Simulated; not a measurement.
**InCl (Cmcm), axial (c/a) deformation path**

All numbers below come from an electronic-structure code, DFT PBE+D3(BJ), scalar-relativistic, plane waves, PAW. The runs took a 420 eV cutoff, a Γ-centred 8×8×8 mesh and Gaussian smearing (0.05 eV). No spin polarisation. Energies are free energies at this smearing, counted from the undisturbed cell; pressure is positive in compression.

Zero of the scan (as given, not relaxed at this level; it stands at -0.1 GPa, and it needn't be the usual structure):

```
In Cl
1.0
     2.16344   -6.10764    0.00000
     2.16344    6.10764    0.00000
     0.00000    0.00000    4.43370
In Cl
2 2
Direct
  0.39030 0.60970 0.75000
  0.60970 0.39030 0.25000
  0.84043 0.15957 0.25000
  0.15957 0.84043 0.75000
```

At fixed volume and fractional coordinates, lengths along (0.000, 0.000, 1.000) are scaled against those across it; ρ is that ratio over its starting value.

| ρ | ΔE (meV/atom) | gap on the mesh (eV) |
| --- | --- | --- |
| 0.800 | 32.6 | 0.52 |
| 0.850 | 16.8 | 0.66 |
| 0.920 | 3.9 | 0.90 |
| 0.960 | 0.6 | 1.04 |
| 1.000 | 0.0 | 1.18 |
| 1.050 | 2.6 | 1.33 |
| 1.100 | 8.8 | 1.35 |
| 1.200 | 29.9 | 1.29 |
| 1.300 | 59.8 | 1.20 |

Run times: 9 of the runs behind this (PBE+D3(BJ) single point; inputs of 4 atoms) took 7.5 to 9.1 s of wall time each (median 8 s), on one thread (processor not recorded). Launch command: `dft run input.yaml --threads 1 --pin off --max-ram 1228MiB --backend cpu --events-out ev --progress --plain --runs-dir out`. The program was a development build.
